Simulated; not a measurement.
# CrCuO2: the cost of one run

Computed with an electronic-structure code (DFT, PBE+U, plane waves, PAW, unless a step's input says otherwise).

### 1 The structure to begin with

It takes space group P6_3/mmc (No. 194, hexagonal). Conventional cell: a = 2.974 Å, b = 2.974 Å, c = 11.400 Å, α = 90.00°, β = 90.00°, γ = 120.00°. Cr (site symmetry -3m) is surrounded by 6 O at 1.99 Å. Cu (site symmetry -6m2) is surrounded by 2 O at 1.85 Å. O (site symmetry 3m) is surrounded by 1 Cu at 1.85 Å and 3 Cr at 1.99 Å.

As a file:

```
Cr Cu O
1.0
     2.97400    0.00000    0.00000
    -1.48700    2.57556    0.00000
     0.00000    0.00000   11.40000
Cr Cu O
2 2 4
Direct
  0.00000 0.00000 0.00000
  0.00000 0.00000 0.50000
  0.33333 0.66667 0.25000
  0.66667 0.33333 0.75000
  0.33333 0.66667 0.08810
  0.66667 0.33333 0.58810
  0.33333 0.66667 0.41190
  0.66667 0.33333 0.91190
```

### 2 Start: parallel

The input, input.yaml:

```yaml
crystal:
  lattice:
    - [2.974, 0.0, 0.0]
    - [-1.487, 2.57555955, 0.0]
    - [0.0, 0.0, 11.4]
  atoms:
    - { symbol: Cr, position: [0.0, 0.0, 0.0], spin: 3.0 }
    - { symbol: Cr, position: [0.0, 0.0, 0.5], spin: 3.0 }
    - { symbol: Cu, position: [0.33333333, 0.66666667, 0.25] }
    - { symbol: Cu, position: [0.66666667, 0.33333333, 0.75] }
    - { symbol: O, position: [0.33333333, 0.66666667, 0.0881] }
    - { symbol: O, position: [0.66666667, 0.33333333, 0.5881] }
    - { symbol: O, position: [0.33333333, 0.66666667, 0.4119] }
    - { symbol: O, position: [0.66666667, 0.33333333, 0.9119] }
  symmetry: { tolerance: 0.0003 }
hamiltonian:
  xc: pbe
  pseudopotentials: { kind: paw }
  hubbard: { sites: [{ species: Cr, l: d, u_eff: 3.5 }] }
basis:
  ecutwfc: 420
magnetization:
  spin_polarized: true
scf:
  occupations: { method: fermi_dirac, width: 0.05 }
kpoints:
  mp_grid: { grid: [11, 11, 3], shift: [0, 0, 0] }
output:
  forces: true
  stress: true
  eigenvalues: true
  write_density: true
  write_potential: true
  elf: true
  volumetric_format: npy
```

Run with:

```
$ dft run input.yaml --threads 2 --pin off --max-ram 5120MiB --backend cpu --events-out ev --progress --plain --runs-dir out
```

**Question.** How long does this run take on 2 threads of Intel Xeon 6975P-C (Granite Rapids), shared host, and how much memory does it need?

About 13 s, with a peak of 0.71 GiB.
